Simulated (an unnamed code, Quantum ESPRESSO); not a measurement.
Given: the input of a run of the unnamed code on CuNiAu. Atoms were shifted at random by some hundredths of an Å from the given cell, which wasn't relaxed again for these runs. The cell comes from a database or a generator and needn't be the stable form of this composition.

The input input.yaml:

```yaml
crystal:
  lattice:
    - [2.7458229106, 0.0, 0.0]
    - [-1.3729114553, 2.3779523948, 0.0]
    - [0.0, 0.0, 6.3409791168]
  atoms:
    - { symbol: Au, position: [0.347111, 0.678847, 0.992145] }
    - { symbol: Cu, position: [0.001413, 0.005793, 0.354579], spin: 0.6 }
    - { symbol: Ni, position: [0.665616, 0.314084, 0.654808], spin: 1.0 }
kpoints:
  mp_grid: { grid: [11, 11, 4] }
scf:
  occupations: { method: fermi_dirac, width: 0.05 }
hamiltonian:
  xc: pbesol
  pseudopotentials: { kind: all_electron, lapw: { basis_error: 0.001 } }
magnetization:
  spin_polarized: true
output:
  forces: true
  stress: true
  eigenvalues: true
  populations: true
```

Potentials or basis: all-electron LAPW, scalar-relativistic.

Launch:

```console
$ dft run input.yaml --threads 4 --pin off --max-ram 12288MiB --backend cpu --events-out ev --progress --plain --runs-dir out
```

Task: What does the same run look like in Quantum ESPRESSO 7.5? Potentials or basis there: GBRV 1.5 PBEsol, cutoff 762 eV.

Result: As run (cutoffs and basis follow the program's own potentials, and thresholds, step limits or extra output files can differ):

The input pw.in:

```
&CONTROL
  calculation = 'scf'
  prefix = 'pwscf'
  outdir = './tmp'
  pseudo_dir = './pseudo'
  tprnfor = .true.
  tstress = .true.
  disk_io = 'nowf'
/
&SYSTEM
  ibrav = 0
  nat = 3
  ntyp = 3
  ecutwfc = 56
  ecutrho = 448
  nbnd = 36
  occupations = 'smearing'
  smearing = 'fd'
  degauss = 0.00367493
  nspin = 2
  starting_magnetization(1) = 0
  starting_magnetization(2) = 0.0316
  starting_magnetization(3) = 0.0556
/
&ELECTRONS
  conv_thr = 6d-10
  electron_maxstep = 120
  mixing_beta = 0.3
/
ATOMIC_SPECIES
Au   196.9666 au_pbesol_v1.uspp.F.UPF
Cu    63.5460 cu_pbesol_v1.2.uspp.F.UPF
Ni    58.6934 ni_pbesol_v1.4.uspp.F.UPF
CELL_PARAMETERS angstrom
   2.7458229106    0.0000000000    0.0000000000
  -1.3729114553    2.3779523948    0.0000000000
   0.0000000000    0.0000000000    6.3409791168
ATOMIC_POSITIONS crystal
Au     0.3471110000    0.6788470000    0.9921450000
Cu     0.0014130000    0.0057930000    0.3545790000
Ni     0.6656160000    0.3140840000    0.6548080000
K_POINTS automatic
11 11 4 0 0 0
```

Potentials or basis: GBRV 1.5 PBEsol.

Run with:

```console
$ OMP_NUM_THREADS=1 mpirun -n 2 pw.x -nk 2 -in pw.in > pw.out
```

Both were run:

|  | unnamed code | Quantum ESPRESSO |
| --- | --- | --- |
| Pressure | -6.7 GPa | -7.0 GPa |
| Largest force | 0.436 eV/Å | 0.437 eV/Å |
| Net moment | 0.00 μB per cell | 0.00 μB per cell |
| Absolute moment | 0.00 μB per cell | 0.00 μB per cell |

Where the unnamed code's input types no cutoff or centring, it takes its own default and a Γ-centred mesh.

The magnetic state is the one that the start led to; the real crystal's order can differ.

Pressure is positive in compression.

Wall-clock times with 3 atoms in the input: PBEsol single point in the unnamed code, 4.5 min on 4 threads of Arm Neoverse V1. Time covers all that its run computed. The hosts were shared, and the unnamed code was a development build.
